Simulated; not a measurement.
Crystal: TiTeSe.

```
Te Se Ti
1.0
     3.68513    0.00000    0.00000
    -1.84256    3.19141    0.00000
     0.00000    0.00000    6.63475
Te Se Ti
1 1 1
Cartesian
  1.8426 1.0638 1.6698
  0.0000 2.1276 5.1062
  0.0000 0.0000 6.4935
```

The cell comes from a database or a generator and needn't be the stable form of this composition.

Base run:

```yaml
Program: an electronic-structure code
Functional: LDA
Potentials_or_basis: built-in PAW
Cutoff: 420 eV
Density_cutoff: 1680 eV
k_mesh: 8 × 8 × 4
Occupations: fermi-dirac, width 0.05 eV
Spin: no spin polarisation
```

Its results: band gap on the k mesh none (metal or under the smearing width); pressure -4.6 GPa; largest force 0.318 eV/Å.

After a change of settings the same cell gave: band gap on the k mesh none (metal or under the smearing width); pressure -0.1 GPa; largest force 0.019 eV/Å. Which change was it?
A. functional from LDA to PBEsol
B. functional from LDA to PBEsol; hubbard terms from none to Ti d U = 2 eV; hubbard projectors from none to ortho-atomic (the default)
C. functional from LDA to PBEsol; spin from no spin polarisation to spin-orbit coupling, no magnetisation; potential files from those of the base run to others of the same set
D. functional from LDA to r2SCAN; cutoff from 420 eV to 500 eV; density cutoff from 1680 eV to 2000 eV

D.

Caveats: the PAW data sets come from PBE, with cores solved anew for the run's functional, which leaves a small shift of forces and pressure.

Not every run made on this cell is shown here.

Time and hardware: 13 timed runs behind this (inputs of 3 atoms) took 8.3 s to 1.9 min of wall time each (median 16 s), on 2 threads of various AMD EPYC and Arm Neoverse processors, plus one NVIDIA H100 GPU for 2 of the runs. For example: PBEsol+U band structure (7 runs), 15 to 20 s each on 2 threads; PBEsol band structure with spin-orbit coupling, 65 s on 2 threads. This isn't a like-for-like benchmark. The hosts were shared, and the program was a development build.
